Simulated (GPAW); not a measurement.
# HgTe (P3_121) in GPAW: phonons with PBE

Aim: the phonons of HgTe with PBE.

Program: GPAW 26.7.0. These are calculated values, not measurements. Logs are shortened: lines on timing, memory, paths and dates and some standing lists are left out, and cuts for length are marked. The log counts tension as positive stress, the text compression.

### Step 1. Starting point

The structure is trigonal, space group P3_121 (No. 152). The conventional cell has a = 4.655 Å, b = 4.655 Å, c = 10.423 Å, α = 90.00°, β = 90.00°, γ = 120.00°. Around Hg (site symmetry 2) lie 2 Te at 2.72 Å. Te (site symmetry 2) has 2 Hg at 2.72 Å as nearest neighbours.

Measurements of this composition are mostly on another form, of space group No. 216.

### Step 2. Phonons, PBE

run.py reads:

```python
import json
import numpy as np
from ase import Atoms
from ase.constraints import FixSymmetry
from ase.filters import FrechetCellFilter
from ase.io import read, write
from ase.optimize import BFGS
from phonopy import Phonopy
from phonopy.structure.atoms import PhonopyAtoms
from gpaw import GPAW, PW

atoms = read('POSCAR')

calc = GPAW(mode=PW(600),
            xc='PBE',
            kpts={'size': (5, 5, 2), 'gamma': True},
            occupations={'name': 'fermi-dirac', 'width': 0.05},
            nbands=44,
            convergence={'density': 1e-06, 'eigenstates': 1e-09},
            maxiter=150,
            txt='gpaw.txt')
atoms.calc = calc
atoms.set_constraint(FixSymmetry(atoms))
BFGS(FrechetCellFilter(atoms), trajectory='relax.traj', logfile='-').run(fmax=0.005, steps=40)
atoms.set_constraint()
energy = atoms.get_potential_energy()
forces = atoms.get_forces()
stress = atoms.get_stress()
calc.write('gs.gpw')
write('result.traj', atoms)
print('Cell:', atoms.cell.cellpar().round(4))
print(atoms.get_scaled_positions().round(5))

def force_constants(scale):
    unit = PhonopyAtoms(symbols=atoms.get_chemical_symbols(), cell=atoms.cell[:] * scale**(1 / 3),
                        scaled_positions=atoms.get_scaled_positions())
    ph = Phonopy(unit, supercell_matrix=np.diag([1, 1, 1]), primitive_matrix=np.eye(3), symprec=1e-4)
    ph.generate_displacements(distance=0.03)
    forces = []
    for i, sc in enumerate(ph.supercells_with_displacements):
        a = Atoms(sc.symbols, cell=sc.cell, scaled_positions=sc.scaled_positions, pbc=True)
        c = GPAW(mode=PW(510),
                 xc='PBE',
                 kpts={'size': (5, 5, 2), 'gamma': True},
                 occupations={'name': 'fermi-dirac', 'width': 0.05},
                 nbands=44,
                 convergence={'density': 1e-06, 'eigenstates': 1e-09},
                 maxiter=150,
                 txt=f'disp-{scale:.3f}-{i:02d}.txt')
        a.calc = c
        f = a.get_forces()
        forces.append(f - f.mean(axis=0))
        print(f'displacement {i}: drift', f.mean(axis=0).round(5), flush=True)
    ph.forces = forces
    ph.produce_force_constants()
    ph.symmetrize_force_constants()
    return ph

qpoints = [[0.0, 0.0, 0.0]]
results = {}
for scale in [1.0]:
    ph = force_constants(scale)
    ph.run_qpoints(qpoints)
    nu = ph.qpoints.frequencies * 33.35641  # THz to cm^-1
    results[f'{scale:.3f}'] = nu.tolist()
    for qp, f in zip(qpoints, nu):
        print(scale, np.round(qp, 4), f.round(2))
json.dump(results, open('phonons.json', 'w'))
```

POSCAR reads:

```
HgTe
1.0
    4.6554375016      0.0000000000      0.0000000000
   -2.3277187508      4.0317271421      0.0000000000
    0.0000000000      0.0000000000     10.4231886400
Hg Te
3 3
Direct
    0.6838584700      0.0000000000      0.3333333333
    0.0000000000      0.6838584700      0.6666666667
    0.3161415300      0.3161415300      0.0000000000
    0.5144290500      0.0000000000      0.8333333333
    0.0000000000      0.5144290500      0.1666666667
    0.4855709500      0.4855709500      0.5000000000
```

Potentials or basis: GPAW PAW data sets (gpaw-data 1.2.1), pw.

Launch:

```sh
$ OMP_NUM_THREADS=1 python run.py
```

gpaw.txt:

```text
__  _  _
 | _ |_)|_||  |
 |__||  | ||/\| - 26.7.0

Input parameters:
  mode=PW(ecut=600.0),
  convergence={'density': 1e-06, 'eigenstates': 1e-09},
  kpts=MonkhorstPack(size=(5, 5, 2), gamma=True),
  maxiter=150,
  nbands=44,
  occupations=Occupations(name='fermi-dirac', width=0.05),
  xc=XC(name='PBE')

Diagonalizing LCAO Hamiltonian
Converting LCAO to pw mode

                 Te
         Hg

               Te

                   Hg
         Te

              Hg

Atoms  # Å, Bohr magnetons
|   | symbol |         x |        y |         z |    initial magnetic moments |
|---|--------|-----------|----------|-----------|-----------------------------|
| 0 |     Hg |  3.183660 | 0.000000 |  3.474396 | ( 0.0000,  0.0000,  0.0000) |
| 1 |     Hg | -1.591830 | 2.757131 |  6.948792 | ( 0.0000,  0.0000,  0.0000) |
| 2 |     Hg |  0.735889 | 1.274596 | -0.000000 | ( 0.0000,  0.0000,  0.0000) |
| 3 |     Te |  2.394892 | 0.000000 |  8.685991 | ( 0.0000,  0.0000,  0.0000) |
| 4 |     Te | -1.197446 | 2.074038 |  1.737198 | ( 0.0000,  0.0000,  0.0000) |
| 5 |     Te |  1.130273 | 1.957690 |  5.211594 | ( 0.0000,  0.0000,  0.0000) |

Unit cell  # Å
| periodic |         x |        y |         z |   lengths |     angles |
|----------|-----------|----------|-----------|-----------|------------|
|      yes |  4.655438 | 0.000000 |  0.000000 |  4.655438 |  90.000000 |
|      yes | -2.327719 | 4.031727 |  0.000000 |  4.655438 |  90.000000 |
|      yes |  0.000000 | 0.000000 | 10.423189 | 10.423189 | 120.000000 |

Number of symmetries: 2
Symmetry operations  # r_c * U_cc + t_c -> r_c
|   | kind |            matrix            |
|---|------|------------------------------|
| 0 |  E   |  1, 0, 0,  0, 1, 0,  0, 0, 1 |
| 1 |  C2  |  0, 1, 0,  1, 0, 0,  0, 0,-1 |

BZ-sampling:
  Number of BZ points: 50
  Number of IBZ points: 18

  Monkhorst-Pack size: [5, 5, 2]
  Monkhorst-Pack shift: [0.0, 0.0, 0.25]

K-points  # in reciprocal-cell coordinates
|     |                                coordinates |     weight |
|-----|--------------------------------------------|------------|
|   0 | (  0.00000000,   0.00000000,   0.00000000) | 0.02000000 |
|   1 | (  0.00000000,   0.00000000,   0.50000000) | 0.02000000 |
|   2 | (  0.20000000,  -0.20000000,   0.00000000) | 0.04000000 |
|   3 | (  0.20000000,  -0.20000000,   0.50000000) | 0.04000000 |
|   4 | (  0.20000000,   0.00000000,   0.00000000) | 0.08000000 |
|   5 | (  0.20000000,   0.00000000,   0.50000000) | 0.08000000 |
|   6 | (  0.20000000,   0.20000000,   0.00000000) | 0.04000000 |
|   7 | (  0.20000000,   0.20000000,   0.50000000) | 0.04000000 |
|   8 | (  0.40000000,  -0.40000000,   0.00000000) | 0.04000000 |
|   9 | (  0.40000000,  -0.40000000,   0.50000000) | 0.04000000 |
| ... |                                            |            |
|  17 | (  0.40000000,   0.40000000,   0.50000000) | 0.04000000 |

Plane wave coefficients: 6605
Cutoff: 600.0 eV

Spin-components: 1 (collinear spins)
Bands:           44
Projectors:      33
Spin-degeneracy: 2
Datatype:        complex128

Parallelization:
  kpt:    1
  domain: 1
  band:   1

Density:
  Valence electrons: 72.0
  Components: 1
  Grid points: [27 27 60]
  Charge: 0.0  # |e|

Potential:
  Grid points: [27 27 60]

species:
  Hg:
    name:    Mercury
    Z:       80.0
    valence: 18
    core:    62
    charge:  0.0  # [|e|]
    compensation charges:
      type: gauss
      rc: 0.41  # [Å]
      lmax: 2
    cutoffs:
      filter: 2.17  # [Å]
      core: 2.06  # [Å]
    projectors
    | kind |    occ | energy [eV] | rcut [Å] |
    |------|--------|-------------|----------|
    |   6s |  2.000 |      -6.783 |    1.307 |
    |   5p |  6.000 |     -66.572 |    1.291 |
    |   6p |  0.000 |      -1.056 |    1.291 |
    |   5d | 10.000 |      -9.891 |    1.302 |
    |    s |        |      20.429 |    1.307 |
    |    d |        |      17.320 |    1.302 |

    Using partial waves for Hg as LCAO basis

  Te:
    name:    Tellurium
    Z:       52.0
    valence: 6
    core:    46
    charge:  0.0  # [|e|]
    compensation charges:
      type: gauss
      rc: 0.36  # [Å]
      lmax: 2
    cutoffs:
      filter: 2.09  # [Å]
      core: 3.17  # [Å]
    projectors
    | kind |    occ | energy [eV] | rcut [Å] |
[... 1031 lines left out ...]
SCF iterations
|iter     | |      energy | eigst |  dens |
|---------|-|-------------|-------|-------|
|iter:   1| |  -13.152546 | -1.95 |       |
|iter:   2| |  -13.151540 | -3.48 | -2.39 |
|iter:   3| |  -13.145048c| -3.39 | -2.43 |
|iter:   4| |  -13.145064c| -4.35 | -3.16 |
|iter:   5| |  -13.145101c| -4.93 | -3.54 |
|iter:   6| |  -13.145112c| -5.42 | -3.95 |
|iter:   7| |  -13.145115c| -6.06 | -4.48 |
|iter:   8| |  -13.145114c| -6.62 | -4.52 |
|iter:   9| |  -13.145115c| -7.08 | -5.07 |
|iter:  10| |  -13.145115c| -7.93 | -5.56 |
|iter:  11| |  -13.145115c| -8.63 | -6.08c|
|iter:  12| |  -13.145115c| -9.18c| -6.46c|

Converged in 12 steps
Energy contributions relative to reference atoms: (reference = -2153839.386484)

Energy contributions:
  Kinetic:          71.490885
  Coulomb:         -60.156145
  Zero:             -6.012235
  External:          0.000000
  Xc:              -18.467575
  Entropy:          -0.000089
  Spinorbit:         0.000000
  ----------------------------
  Free energy:     -13.145159
  Extrapolated:    -13.145115

dipole moment: (-18.116679, -31.379009, 36.302489)  # |e|*Ang

Fermi level: 4.776
Eigenvalues  # (at kpt = [0.000, 0.000, 0.000])
| band index |      eig [eV] | occ [0-2] |
|------------|---------------|-----------|
|          0 |       -58.879 |     2.000 |
|        ... |               |           |
|         28 |         0.114 |     2.000 |
|         29 |         2.739 |     2.000 |
|         30 |         2.887 |     2.000 |
|         31 |         3.300 |     2.000 |
|         32 |         3.300 |     2.000 |
|         33 |         4.292 |     2.000 |
[... 8 lines left out ...]
|         42 |         9.029 |     0.000 |
|         43 |         9.029 |     0.000 |

Gap: 0.584 eV
Transition (v -> c):
  (s=0, k=1, n=35, [0.00, 0.00, 0.50]) -> (s=0, k=0, n=36, [0.00, 0.00, 0.00])
Direct/indirect transitions are different
Direct gap: 0.762 eV
Transition at: (s=0, k=0, n=35, [0.00, 0.00, 0.00])

Stress tensor  # eV/Ang^3
|         x |         y |         z |
|-----------|-----------|-----------|
| -0.000349 |  0.000000 |  0.000000 |
|  0.000000 | -0.000348 | -0.000000 |
|  0.000000 | -0.000000 |  0.000911 |

Forces  # eV/Ang
|        x |        y |        z |
|----------|----------|----------|
| -0.02384 | -0.00000 | -0.00000 |  # Hg   0
|  0.01192 | -0.02065 |  0.00000 |  # Hg   1
|  0.01191 |  0.02063 |  0.00000 |  # Hg   2
| -0.05995 | -0.00000 | -0.00002 |  # Te   3
|  0.02997 | -0.051
[... cut ...]
0  # [|e|]
    compensation charges:
      type: gauss
      rc: 0.36  # [Å]
      lmax: 2
    cutoffs:
      filter: 2.09  # [Å]
      core: 3.17  # [Å]
    projectors
    | kind |    occ | energy [eV] | rcut [Å] |
    |------|--------|-------------|----------|
    |   5s |  2.000 |     -15.089 |    1.180 |
    |   5p |  4.000 |      -5.955 |    1.196 |
    |    s |        |      12.123 |    1.180 |
    |    p |        |      21.256 |    1.196 |
    |    d |        |       0.000 |    1.238 |

    Using partial waves for Te as LCAO basis

Reference energy: -2153839.386484  # eV

eigensolver:
  PPCG
  Converge bands: occupied
  niter=2

density mixing:
  MSR1-Mixer
  Pratt-step length: 0.05
  Maximum mixing coefficient: 0.75
  Old densities: 10
  SVD Regularization: 0.005
  Good broyden scale: 1.0
  Trust region scale: 1.0
  Backstep threshold: 4.0
  History deletion threshold: 6.0
  Fourier metric: weight=20.0, sigma=0.015

occupation numbers:
  Fermi-Dirac:
    width: 0.0500  # eV

poisson solver:
  ecut: 4800.0  # eV

xc functional:
  name: PBE with 2 nearest neighbor stencil

convergence criteria:
- Maximum integral of absolute [dens]ity change: 1e-06 electrons / valence electron
- Maximum integral of absolute [eigenst]ate change: 1e-09 eV^2 / valence electron
- Maximum [total energy] change in last 3 cyles: 0.0005 eV / valence electron
maximum number of iterations: 150

SCF iterations
|iter     | |      energy | eigst |  dens |
|---------|-|-------------|-------|-------|
|iter:   1| |  -13.148925 | -2.51 |       |
|iter:   2| |  -13.149019 | -3.79 | -2.76 |
|iter:   3| |  -13.148474c| -4.49 | -2.79 |
|iter:   4| |  -13.148485c| -5.46 | -3.51 |
|iter:   5| |  -13.148488c| -6.31 | -3.94 |
|iter:   6| |  -13.148489c| -7.06 | -4.32 |
|iter:   7| |  -13.148489c| -7.68 | -4.77 |
|iter:   8| |  -13.148489c| -8.42 | -5.06 |
|iter:   9| |  -13.148489c| -8.88 | -5.70 |
|iter:  10| |  -13.148489c| -9.41c| -6.25c|

Converged in 10 steps
Energy contributions relative to reference atoms: (reference = -2153839.386484)

Energy contributions:
  Kinetic:          72.014816
  Coulomb:         -60.655352
  Zero:             -6.012147
  External:          0.000000
  Xc:              -18.495758
  Entropy:          -0.000097
  Spinorbit:         0.000000
  ----------------------------
  Free energy:     -13.148537
  Extrapolated:    -13.148489

dipole moment: (-18.222584, -31.562441, 36.105537)  # |e|*Ang

Fermi level: 4.711
Eigenvalues  # (at kpt = [0.000, 0.000, 0.000])
| band index |      eig [eV] | occ [0-2] |
|------------|---------------|-----------|
|          0 |       -58.942 |     2.000 |
|        ... |               |           |
|         28 |         0.092 |     2.000 |
|         29 |         2.650 |     2.000 |
|         30 |         2.762 |     2.000 |
|         31 |         3.227 |     2.000 |
|         32 |         3.227 |     2.000 |
|         33 |         4.224 |     2.000 |
[... 8 lines left out ...]
|         42 |         8.956 |     0.000 |
|         43 |         8.956 |     0.000 |

Gap: 0.574 eV
Transition (v -> c):
  (s=0, k=1, n=35, [0.00, 0.00, 0.50]) -> (s=0, k=0, n=36, [0.00, 0.00, 0.00])
Direct/indirect transitions are different
Direct gap: 0.730 eV
Transition at: (s=0, k=0, n=35, [0.00, 0.00, 0.00])
[... 431 lines left out ...]
SCF iterations
|iter     | |      energy | eigst |  dens |
|---------|-|-------------|-------|-------|
|iter:   1| |  -13.148864 | -3.38 |       |
|iter:   2| |  -13.148834 | -4.79 | -3.11 |
|iter:   3| |  -13.148642c| -4.86 | -3.16 |
|iter:   4| |  -13.148647c| -5.79 | -3.88 |
|iter:   5| |  -13.148649c| -6.36 | -4.26 |
|iter:   6| |  -13.148650c| -6.88 | -4.71 |
|iter:   7| |  -13.148650c| -7.59 | -5.29 |
|iter:   8| |  -13.148650c| -8.19 | -5.32 |
|iter:   9| |  -13.148650c| -8.63 | -5.77 |
|iter:  10| |  -13.148650c| -9.10c| -6.35c|

Converged in 10 steps
Energy contributions relative to reference atoms: (reference = -2153839.386484)

Energy contributions:
  Kinetic:          71.661422
  Coulomb:         -60.368673
  Zero:             -6.011948
  External:          0.000000
  Xc:              -18.429401
  Entropy:          -0.000101
  Spinorbit:         0.000000
  ----------------------------
  Free energy:     -13.148700
  Extrapolated:    -13.148650

dipole moment: (-18.247895, -31.606281, 36.080838)  # |e|*Ang

Fermi level: 4.686
Eigenvalues  # (at kpt = [0.000, 0.000, 0.000])
| band index |      eig [eV] | occ [0-2] |
|------------|---------------|-----------|
|          0 |       -58.959 |     2.000 |
|        ... |               |           |
|         28 |         0.081 |     2.000 |
|         29 |         2.620 |     2.000 |
|         30 |         2.736 |     2.000 |
|         31 |         3.204 |     2.000 |
|         32 |         3.204 |     2.000 |
|         33 |         4.198 |     2.000 |
[... 8 lines left out ...]
|         42 |         8.929 |     0.000 |
|         43 |         8.929 |     0.000 |

Gap: 0.570 eV
Transition (v -> c):
  (s=0, k=1, n=35, [0.00, 0.00, 0.50]) -> (s=0, k=0, n=36, [0.00, 0.00, 0.00])
Direct/indirect transitions are different
Direct gap: 0.719 eV
Transition at: (s=0, k=0, n=35, [0.00, 0.00, 0.00])

Stress tensor  # eV/Ang^3
|         x |         y |         z |
|-----------|-----------|-----------|
| -0.000048 |  0.000001 |  0.000000 |
|  0.000001 | -0.000047 | -0.000000 |
|  0.000000 | -0.000000 | -0.000090 |

Forces  # eV/Ang
|        x |        y |        z |
|----------|----------|----------|
|  0.00237 | -0.00000 | -0.00000 |  # Hg   0
| -0.00118 |  0.00205 |  0.00000 |  # Hg   1
| -0.00119 | -0.00206 |  0.00000 |  # Hg   2
| -0.00083 |  0.00000 | -0.00002 |  # Te   3
|  0.00042 | -0.00072 |  0.00002 |  # Te   4
|  0.00041 |  0.00071 |  0.00000 |  # Te   5

# Writing to gs.gpw (mode='')
```

Wall time 28 min (1 thread of AMD EPYC 7R43 (Zen 3), shared host); peak memory 1.1 GiB.

What came out:

```yaml
Free_energy: -13.1487 eV
Relaxed_volume: 33.53 Å³/atom
Relaxed_cell: a = 4.722 Å, b = 4.722 Å, c = 10.419 Å, α = 90.00°, β = 90.00°, γ = 120.00°
Space_group_after_relaxing_to_0.05_Å: P3_121 (No. 152)
Pressure_after_relaxing: 0.0 GPa
Band_gap_on_the_k_mesh: 0.57 eV, indirect (least direct gap 0.72 eV)
Highest_phonon_frequency_at_Γ_LO-TO_splitting_left_out: 167 cm⁻¹
```

Forces in eV/Å, atoms in the order of the input:
```
Hg   0.002  0.000  0.000
Hg  -0.001  0.002  0.000
Hg  -0.001 -0.002  0.000
Te  -0.001  0.000  0.000
Te   0.000 -0.001  0.000
Te   0.000  0.001  0.000
```

Final structure:
```
Hg Te
1.0
     4.72197    0.00000    0.00000
    -2.36098    4.08934    0.00000
     0.00000    0.00000   10.41914
Hg Te
3 3
Direct
  0.67900 0.00000 0.33333
  0.00000 0.67900 0.66667
  0.32100 0.32100 0.00000
  0.51410 0.00000 0.83333
  0.00000 0.51410 0.16667
  0.48590 0.48590 0.50000
```

Phonon frequencies in cm⁻¹ (negative: imaginary):
| q point | frequencies |
| --- | --- |
| (0.000, 0.000, 0.000) | 0 0 0 16 28 29 29 48 48 50 56 56 103 113 113 161 161 167 |

Caveat: the cutoff is short for stress and forces, so pressures can be off by a GPa or more; the LO-TO splitting is left out; spin-orbit coupling is left out, which moves the levels of the heavy elements; an odd mesh through Γ misses points on the zone boundary, where band edges often lie.
